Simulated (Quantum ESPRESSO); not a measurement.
# PrTe under changes of volume

One of the cells (29.832 Å³/atom); the others are scaled copies at fixed shape and fractional positions:

```xyz
2
Lattice="3.9076 0.0000 0.0000 0.0000 3.9076 0.0000 0.0000 0.0000 3.9076" Properties=species:S:1:pos:R:3 pbc="T T T"
Pr    0.0000    0.0000    0.0000
Te    1.9538    1.9538    1.9538
```

The cell comes from a database or a generator and needn't be the stable form of this composition.

```yaml
Program: Quantum ESPRESSO 7.5
Functional: PBE
Potentials_or_basis: SSSP 1.3 efficiency PBE
Cutoff: 748 eV
Density_cutoff: 5987 eV
k_mesh: 7 × 7 × 7
Occupations: fermi-dirac, width 0.05 eV
Spin: collinear spin, ferromagnetic start
Starting_moments: "[2.0, 0.0] μB"
```

```csv
volume (Å³/atom),energy over the lowest point (meV/atom),pressure (GPa),moment (μB per cell)
28.043,15.18,3.3,2.93
28.639,5.76,2.0,2.94
29.236,0.86,0.9,2.95
29.832,0.00,-0.1,2.95
30.429,2.75,-1.0,2.95
31.026,8.72,-1.9,2.95
31.622,?,?,?
```

Problem. What does the run at 31.622 Å³/atom give?

Solution. Energy over the lowest point 17.51 meV/atom; pressure -2.6 GPa; moment 2.96 μB per cell.

Worked out: A Birch-Murnaghan fit of order 3 (a polynomial in V^(-2/3)) to the other rows has its minimum at 29.67 Å³/atom with B0 = V·E''(V) = 50 GPa and B' = 4.7. It gives 17.55 meV/atom at 31.622 Å³/atom, against the run's 17.51, and -dE/dV = -2.7 GPa, against -2.6. A straight line through the other rows of the moment, of slope 0.00623 μB per Å³/atom, extrapolates to 2.96 μB, against the run's 2.96.

Energies are extrapolated to zero smearing.

Caveats: the magnetic or orbital state may not be the lowest; without U or exact exchange the f levels are misplaced, which can close gaps and shift moments and volumes.

Cost: 7 timed runs behind this (PBE single point; inputs of 2 atoms) took 98 s to 2.6 min of wall time each (median 1.8 min), on one thread of Arm Neoverse V2. Launch command: `OMP_NUM_THREADS=1 pw.x -in pw.in > pw.out`. The hosts were shared with other jobs, which can slow a run.
